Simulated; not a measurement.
# LuN (Fm-3m): further runs

One crystal, LuN, is run at these levels: PBEsol, LDA; tasks: single point, band structure.

All numbers are computed with an electronic-structure code; they aren't measurements. Logs are shortened: lines on timing, memory, paths and dates and some standing lists are left out, and cuts for length are marked.

**1. The structure**

Symmetry: Fm-3m, No. 225, cubic system. The conventional cell has a = 4.766 Å, b = 4.766 Å, c = 4.766 Å, α = 90.00°, β = 90.00°, γ = 90.00°. Lu (site symmetry m-3m) has 6 N at 2.38 Å as nearest neighbours. N (site symmetry m-3m) has 6 Lu at 2.38 Å as nearest neighbours.

**2. Single point, PBEsol, 12.72 Å³/atom (volume scaled by 0.94)**

The input, input.yaml:

```yaml
crystal:
  lattice:
    - [0.0, 2.3343536971, 2.3343536971]
    - [2.3343536971, 0.0, 2.3343536971]
    - [2.3343536971, 2.3343536971, 0.0]
  atoms:
    - { symbol: Lu, position: [0.0, 0.0, 0.0] }
    - { symbol: "N", position: [0.5, 0.5, 0.5] }
kpoints:
  mp_grid: { grid: [10, 10, 10] }
scf:
  occupations: { method: fermi_dirac, width: 0.05 }
hamiltonian:
  xc: pbesol
  pseudopotentials: { kind: all_electron, lapw: { basis_error: 0.0005 } }
output:
  forces: true
  stress: true
  eigenvalues: true
```

Potentials or basis: all-electron LAPW, scalar-relativistic.

On the command line:

```sh
> dft run input.yaml --threads 1 --pin off --max-ram 3072MiB --backend cpu --events-out ev --progress --plain --runs-dir out
```

The program printed:

```text
Warning: RAYON_NUM_THREADS=1 ignored (pool sized by the plan → 1); use --threads N
LAPW: plane waves up to 9.547 Å⁻¹, error target 5.0e-4 eV per atom; small_component_spin mean_spin; N in spheres of 0.988 Å, 7 of its electrons in bands, Dirac shells []; Lu in spheres of 1.346 Å, 41 of its electrons in bands, Dirac shells [] (how accurate: hamiltonian.pseudopotentials.lapw.basis_error, Limitations)
Engine: dft, x86_64-unknown-linux-gnu
Pseudopotentials: kind: all_electron
Pseudopotential: Lu, LAPW, valence charge 41, lapw/all_electron/scalar/gaussian/Lu, Koelling and Harmon's equation, gaussian nucleus
Pseudopotential: N, LAPW, valence charge 7, lapw/all_electron/scalar/gaussian/N, Koelling and Harmon's equation, gaussian nucleus
Functional definition: PBEsol
  exchange = pbesol_x
  correlation = pbesol_c
Crystal: 2 atoms, lattice volume = 25.441 Å³
Basis set: ecut = 347.2465622125424 eV, 339 PW (Γ), exchange–correlation at level 2
Bands: 29, of which v1, the nominal top of the filled ones, is band 24 counted from 1 (23 counted from 0)
Symmetry: 48 space group operations
Space group: Fm-3m (ITA 225), of the structure as read, at distance tolerance 2.9e-5 Å
k-points: 47 of 1000
Non-local potential: Lu, projectors of the file, none
Non-local potential: N, projectors of the file, none
Initial density: superposition of atomic densities (chi_scale 0.1, normalization cell, long waves kept (reshape's long-wave potential 0.00 eV rms))
Initial wavefunctions: plane waves of lowest kinetic energy (no species holds an atomic orbital)
Functional: x = pbesol(κ = 0.804, μ = 0.12345679012345678), c = pbesol(β = 0.046)
iter 1 solved again at ethr=1.12e-2 eV; its pass at ethr=1.00e-1 eV (dr2=5.38e0 eV) is discarded
SCF iter   1: F=—  HF=-397612.850019 eV  |F-HF|=—  |Δ(HF+E_count)|=         —  Δρ=1.24e-1  dr2=5.38e0  ethr=1.12e-2  ⟨swp⟩=2.0  Hψ=8374  notcnv=0
preconditioner: auto → none  [insulator: Δε(μ)=0.555 eV  Ē_g=14.609 eV  σ=0.050 eV  W_gap=0.99  n_scr=14 (ndim 8)  ℏωp=39.0 eV  f_vac=0.000  D(μ)=0.00/eV (n_scr^D=0)  ε∞_Penn≈8.1]
SCF iter   2: F=—  HF=-397612.366292 eV  |F-HF|=—  |Δ(HF+E_count)|=   4.84e-1  Δρ=9.01e-2  dr2=2.50e0  ethr=1.12e-2  ⟨swp⟩=3.0  Hψ=4151  notcnv=0
iter 3 solved again at ethr=2.29e-4 eV; its pass at ethr=5.20e-3 eV (dr2=1.10e-1 eV) is discarded
SCF iter   3: F=—  HF=-397610.636255 eV  |F-HF|=—  |Δ(HF+E_count)|=    1.73e0  Δρ=1.82e-2  dr2=1.10e-1  ethr=2.29e-4  ⟨swp⟩=2.0  Hψ=7013  notcnv=0
SCF iter   4: F=—  HF=-397610.618312 eV  |F-HF|=—  |Δ(HF+E_count)|=         —  Δρ=3.86e-3  dr2=3.91e-3  ethr=2.29e-4  ⟨swp⟩=2.0  Hψ=4262  notcnv=0
the basis was enlarged: its passes take 517.2 KiB over the memory plan, 1 of 1 planned eigensolver slots
SCF iter   5: F=—  HF=-397610.613810 eV  |F-HF|=—  |Δ(HF+E_count)|=   4.50e-3  Δρ=4.19e-3  dr2=6.33e-3  ethr=8.14e-6  ⟨swp⟩=2.4  Hψ=4159  notcnv=0
SCF iter   6: F=—  HF=-397610.611789 eV  |F-HF|=—  |Δ(HF+E_count)|=   2.02e-3  Δρ=4.36e-4  dr2=5.93e-5  ethr=8.14e-6  ⟨swp⟩=2.0  Hψ=4128  notcnv=0
SCF iter   7: F=—  HF=-397610.611757 eV  |F-HF|=—  |Δ(HF+E_count)|=   3.17e-5  Δρ=1.64e-4  dr2=9.07e-6  ethr=1.24e-7  ⟨swp⟩=2.0  Hψ=4129  notcnv=0
SCF iter   8: F=-397610.611754 eV  HF=-397610.611754 eV  |F-HF|=6.06e-8  |Δ(HF+E_count)|=   3.42e-6  Δρ=1.32e-5  dr2=6.17e-8  ethr=1.89e-8  ⟨swp⟩=2.0  Hψ=4128  notcnv=0
SCF 1 converged in 8 iterations: F = -397610.611754 eV  dr2 = 6.17e-8
SCF converged after 8 iterations
Free energy (F): -397610.611754 eV
Harris-Foulkes:  -397610.611754 eV  (|F-HF|=6.06e-8)
Internal energy: -397610.610632 eV  (E = F + TS)
E sigma→0 (E₀):  -397610.611193 eV
Entropy (-TS):   -0.001121 eV (-0.561 meV/atom)
Fermi energy:    19.078420 eV
--- Per-component energies (eV) ---
  E_band       = -4124.669997
  E_kinetic    = 440822.931850
  E_xc         = -8271.545522
  E_electrostatic = -830161.996960  (all electrons and nuclei)
  E_smearing   = -0.001121  (= −TS)
  E_closure    = 0.000000  (closes the sum)
  E_atoms      = -397593.207544  (free atoms, spherical and without spin; not in F)
  Σ components = -397610.611754   (vs F -397610.611754, Δ=0.00e0)
  Basis errors (estimates in eV, not in F): energy 1.7e-4 per atom: plane waves 1.5e-4 (8.3e-5 summed), levels above the bands 1.8e-52, relativity 2.5e-8, radial functions 2.0e-5, core shells 3.7e-7; eigenvalues (radial functions only) 2.4e-6; not estimated: angular momenta, meshes, grids; target (lapw.basis_error) 5.0e-4; muffin-tin radii N 0.988 Å, Lu 1.346 Å
--- Forces (eV/Å), atoms counted from 1 ---
  atom   1  Lu     0.00000000    -0.00000000     0.00000000
  atom   2  N      0.00000000     0.00000000    -0.00000000
  max |Σ_I F_I| component: 5.03e-30 eV/Å
--- Stress (GPa, compression-positive) ---
        4.022949      -0.000000      -0.000000
       -0.000000       4.022949       0.000000
       -0.000000       0.000000       4.022949
  P = ⅓ Tr σ = 4.0229 GPa (40.229 kbar)
--- Band table (eV; the first three rows and the last of 47) ---
  k-point 0: bands = ["-354.4464", "-331.5481", "-331.5481", "-331.5481", "-165.7428", "-165.7428", "-165.7428", "-165.7306", "-165.7306", "-35.1640", "-5.5918", "-5.5918", "-5.5918", "4.9502", "15.6878", "15.6878", "15.6878", "15.9385", "16.1473", "16.1473", "16.1473", "19.2871", "19.2871", "19.2871", "22.3579", "22.3579", "22.3579", "23.0357", "24.7784"]
  k-point 1: bands = ["-354.4464", "-331.5481", "-331.5481", "-331.5481", "-165.7428", "-165.7428", "-165.7428", "-165.7306", "-165.7306", "-35.1581", "-5.7050", "-5.6003", "-5.6003", "5.1635", "15.6274", "15.6961", "15.6961", "15.9453", "16.1331", "16.1331", "16.1478", "18.5259", "18.8578", "18.8578", "22.4671", "22.6695", "22.6695", "23.7500", "25.3895"]
  k-point 2: bands = ["-354.4464", "-331.5481", "-331.5481", "-331.5481", "-165.7428", "-165.7428", "-165.7428", "-165.7306", "-165.7306", "-35.1426", "-5.9864", "-5.6223", "-5.6223", "5.7248", "15.3825", "15.7247", "15.7247", "15.9646", "16.0992", "16.0992", "16.1490", "17.2610", "18.0045", "18.0045", "22.7295", "23.4782", "23.4782", "25.1659", "26.8359"]
  k-point 46: bands = ["-354.4464", "-331.5481", "-331.5481", "-331.5481", "-165.7428", "-165.7428", "-165.7428", "-165.7306", "-165.7306", "-35.0811", "-6.2592", "-6.0999", "-5.9667", "6.3760", "15.5173", "15.8987", "15.9910", "16.0668", "16.0741", "16.0977", "16.1260", "16.8170", "16.9070", "17.0749", "22.3331", "24.6589", "27.7327", "28.4135", "28.7234"]
```

It took 13 s on 1 thread of AMD EPYC 7R43 (Zen 3), shared host; peak memory 0.4 GiB.

What came out:

- Free energy: -397610.6118 eV
- Pressure: 4.0 GPa
- Band gap on the k mesh: none (metal or under the smearing width)

**3. Single point, PBEsol, 12.99 Å³/atom (volume scaled by 0.96)**

input.yaml: that of step 2 with these lines changed.

```diff
@@ -2,5 +2,5 @@
   lattice:
-    - [0.0, 2.3343536971, 2.3343536971]
-    - [2.3343536971, 0.0, 2.3343536971]
-    - [2.3343536971, 2.3343536971, 0.0]
+    - [0.0, 2.3507933493, 2.3507933493]
+    - [2.3507933493, 0.0, 2.3507933493]
+    - [2.3507933493, 2.3507933493, 0.0]
   atoms:
```

Potentials or basis: all-electron LAPW, scalar-relativistic.

On the command line:

```sh
> dft run input.yaml --threads 1 --pin off --max-ram 3072MiB --backend cpu --events-out ev --progress --plain --runs-dir out
```

Run time: 11 s. Hardware: 1 thread of AMD EPYC 7R43 (Zen 3), shared host; peak memory 0.4 GiB.

Results (log left out):

```
Free energy            : -397610.6184 eV
Pressure               : 0.0 GPa
Band gap on the k mesh : none (metal or under the smearing width)
```

**4. Single point, PBEsol, 13.26 Å³/atom (volume scaled by 0.98)**

input.yaml: that of step 3 with these lines changed.

```diff
@@ -2,5 +2,5 @@
   lattice:
-    - [0.0, 2.3507933493, 2.3507933493]
-    - [2.3507933493, 0.0, 2.3507933493]
-    - [2.3507933493, 2.3507933493, 0.0]
+    - [0.0, 2.3670062295, 2.3670062295]
+    - [2.3670062295, 0.0, 2.3670062295]
+    - [2.3670062295, 2.3670062295, 0.0]
   atoms:
```

On the command line:

```sh
> dft run input.yaml --threads 1 --pin off --max-ram 3072MiB --backend cpu --events-out ev --progress --plain --runs-dir out
```

Wall time 11 s (1 thread of AMD EPYC 7R43 (Zen 3), shared host); peak memory 0.4 GiB.

It converged, with:

- Free energy: -397610.6122 eV
- Pressure: -3.6 GPa
- Band gap on the k mesh: none (metal or under the smearing width)

**5. Single point, PBEsol, 13.53 Å³/atom**

input.yaml: that of step 4 with these lines changed.

```diff
@@ -2,5 +2,5 @@
   lattice:
-    - [0.0, 2.3670062295, 2.3670062295]
-    - [2.3670062295, 0.0, 2.3670062295]
-    - [2.3670062295, 2.3670062295, 0.0]
+    - [0.0, 2.383, 2.383]
+    - [2.383, 0.0, 2.383]
+    - [2.383, 2.383, 0.0]
   atoms:
```

On the command line:

```sh
> dft run input.yaml --threads 1 --pin off --max-ram 3072MiB --backend cpu --events-out ev --progress --plain --runs-dir out
```

Wall time 12 s (1 thread of AMD EPYC 7R43 (Zen 3), shared host); peak memory 0.4 GiB.

It converged, with:

```
Free energy            : -397610.5944 eV
Pressure               : -6.9 GPa
Band gap on the k mesh : none (metal or under the smearing width)
```

**6. Single point, PBEsol, 13.80 Å³/atom (volume scaled by 1.02)**

input.yaml: that of step 5 with these lines changed.

```diff
@@ -2,5 +2,5 @@
   lattice:
-    - [0.0, 2.383, 2.383]
-    - [2.383, 0.0, 2.383]
-    - [2.383, 2.383, 0.0]
+    - [0.0, 2.3987819169, 2.3987819169]
+    - [2.3987819169, 0.0, 2.3987819169]
+    - [2.3987819169, 2.3987819169, 0.0]
   atoms:
```

Potentials or basis: all-electron LAPW, scalar-relativistic.

On the command line:

```sh
> dft run input.yaml --threads 1 --pin off --max-ram 3072MiB --backend cpu --events-out ev --progress --plain --runs-dir out
```

Wall time 11 s (1 thread of AMD EPYC 7R43 (Zen 3), shared host); peak memory 0.4 GiB.

Results (log left out):

| Quantity | Value |
| --- | --- |
| Free energy | -397610.5660 eV |
| Pressure | -9.8 GPa |
| Band gap on the k mesh | none (metal or under the smearing width) |

**7. Single point, PBEsol, 14.07 Å³/atom (volume scaled by 1.04)**

input.yaml: that of step 6 with these lines changed.

```diff
@@ -2,5 +2,5 @@
   lattice:
-    - [0.0, 2.3987819169, 2.3987819169]
-    - [2.3987819169, 0.0, 2.3987819169]
-    - [2.3987819169, 2.3987819169, 0.0]
+    - [0.0, 2.4143588593, 2.4143588593]
+    - [2.4143588593, 0.0, 2.4143588593]
+    - [2.4143588593, 2.4143588593, 0.0]
   atoms:
```

On the command line:

```sh
> dft run input.yaml --threads 1 --pin off --max-ram 3072MiB --backend cpu --events-out ev --progress --plain --runs-dir out
```

Run time: 11 s. Hardware: 1 thread of AMD EPYC 7R43 (Zen 3), shared host; peak memory 0.41 GiB.

The run converged. Its results:

- Free energy: -397610.5283 eV
- Pressure: -12.5 GPa
- Band gap on the k mesh: none (metal or under the smearing width)

**8. Single point, PBEsol, 14.34 Å³/atom (volume scaled by 1.06)**

input.yaml: that of step 7 with these lines changed.

```diff
@@ -2,5 +2,5 @@
   lattice:
-    - [0.0, 2.4143588593, 2.4143588593]
-    - [2.4143588593, 0.0, 2.4143588593]
-    - [2.4143588593, 2.4143588593, 0.0]
+    - [0.0, 2.4297373558, 2.4297373558]
+    - [2.4297373558, 0.0, 2.4297373558]
+    - [2.4297373558, 2.4297373558, 0.0]
   atoms:
```

On the command line:

```sh
> dft run input.yaml --threads 1 --pin off --max-ram 3072MiB --backend cpu --events-out ev --progress --plain --runs-dir out
```

Wall time 11 s (1 thread of AMD EPYC 7R43 (Zen 3), shared host); peak memory 0.39 GiB.

It converged, with:

- Free energy: -397610.4820 eV
- Pressure: -14.9 GPa
- Band gap on the k mesh: 0.01 eV, indirect (least direct gap 0.69 eV)

Caveat: spin-orbit coupling is left out, which moves the levels of the heavy elements.

**9. Band structure, PBEsol**

The input, input.yaml:

```yaml
crystal:
  lattice:
    - [0.0, 2.383, 2.383]
    - [2.383, 0.0, 2.383]
    - [2.383, 2.383, 0.0]
  atoms:
    - { symbol: Lu, position: [0.0, 0.0, 0.0] }
    - { symbol: "N", position: [0.5, 0.5, 0.5] }
kpoints:
  mp_grid: { grid: [10, 10, 10] }
  band_path:
    path:
      - [0.0, 0.0, 0.0]
      - [0.5, 0.0, 0.5]
      - [0.5, 0.25, 0.75]
      - [0.375, 0.375, 0.75]
      - [0.0, 0.0, 0.0]
      - [0.5, 0.5, 0.5]
      - [0.625, 0.25, 0.625]
      - [0.5, 0.25, 0.75]
    npoints: 12
scf:
  occupations: { method: fermi_dirac, width: 0.05 }
hamiltonian:
  xc: pbesol
  pseudopotentials: { kind: all_electron, lapw: { basis_error: 0.001 } }
output:
  forces: true
  stress: true
  eigenvalues: true
```

Potentials or basis: all-electron LAPW, scalar-relativistic.

On the command line:

```sh
> dft run input.yaml --threads 1 --pin off --max-ram 3072MiB --backend cpu --events-out ev --progress --plain --runs-dir out
```

Wall time 11 s (1 thread of Intel Xeon Platinum 8488C (Sapphire Rapids), shared host); peak memory 0.38 GiB.

Results (log left out):

```
Free energy             : -397610.5941 eV
Pressure                : -6.9 GPa
Band gap along the path : none (metal or under the smearing width)
```

Levels at the corners of the path, in eV from the Fermi level:
```csv
point,band 21,band 22,band 23,band 24,band 25,band 26,band 27,band 28
Γ,-3.18,0.09,0.09,0.09,3.19,3.19,3.19,3.34
X,-3.22,-2.36,-0.58,-0.58,-0.09,7.47,7.54,8.77
W,-3.19,-2.38,-2.22,-2.22,4.21,4.21,8.13,8.79
K,-3.21,-2.67,-2.37,-1.56,2.46,6.69,7.75,8.51
Γ,-3.18,0.09,0.09,0.09,3.19,3.19,3.19,3.34
L,-3.18,-3.17,-2.70,-2.70,5.97,6.61,6.90,6.90
U,-3.21,-2.67,-2.37,-1.56,2.46,6.69,7.75,8.51
W,-3.19,-2.38,-2.22,-2.22,4.21,4.21,8.13,8.79
```

Caveat: spin-orbit coupling is left out, which moves the levels of the heavy elements.

**10. Band structure, LDA**

input.yaml: that of step 9 with these lines changed.

```diff
@@ -24,3 +24,3 @@
 hamiltonian:
-  xc: pbesol
+  xc: lda
   pseudopotentials: { kind: all_electron, lapw: { basis_error: 0.001 } }
```

On the command line:

```sh
> dft run input.yaml --threads 1 --pin off --max-ram 3072MiB --backend cpu --events-out ev --progress --plain --runs-dir out
```

Run time: 12 s. Hardware: 1 thread of Intel Xeon Platinum 8488C (Sapphire Rapids), shared host; peak memory 0.38 GiB.

It converged, with:

```
Free energy             : -397487.7982 eV
Pressure                : -12.0 GPa
Band gap along the path : none (metal or under the smearing width)
```

Levels at the corners of the path, in eV from the Fermi level:
| point | band 20 | band 21 | band 22 | band 23 | band 24 | band 25 | band 26 | band 27 | band 28 | band 29 |
| --- | --- | --- | --- | --- | --- | --- | --- | --- | --- | --- |
| Γ | -3.23 | -3.23 | 0.10 | 0.10 | 0.10 | 3.14 | 3.14 | 3.14 | 3.43 | 5.40 |
| X | -3.28 | -3.28 | -2.31 | -0.56 | -0.56 | -0.10 | 7.42 | 7.54 | 8.68 | 8.68 |
| W | -3.28 | -3.24 | -2.39 | -2.18 | -2.18 | 4.18 | 4.18 | 8.12 | 8.69 | 8.82 |
| K | -3.27 | -3.27 | -2.67 | -2.33 | -1.55 | 2.44 | 6.65 | 7.66 | 8.50 | 9.44 |
| Γ | -3.23 | -3.23 | 0.10 | 0.10 | 0.10 | 3.14 | 3.14 | 3.14 | 3.43 | 5.40 |
| L | -3.25 | -3.23 | -3.23 | -2.69 | -2.69 | 5.93 | 6.71 | 6.82 | 6.82 | 11.14 |
| U | -3.27 | -3.27 | -2.67 | -2.33 | -1.55 | 2.44 | 6.65 | 7.66 | 8.50 | 9.44 |
| W | -3.28 | -3.24 | -2.39 | -2.18 | -2.18 | 4.18 | 4.18 | 8.12 | 8.69 | 8.82 |

Caveat: spin-orbit coupling is left out, which moves the levels of the heavy elements.
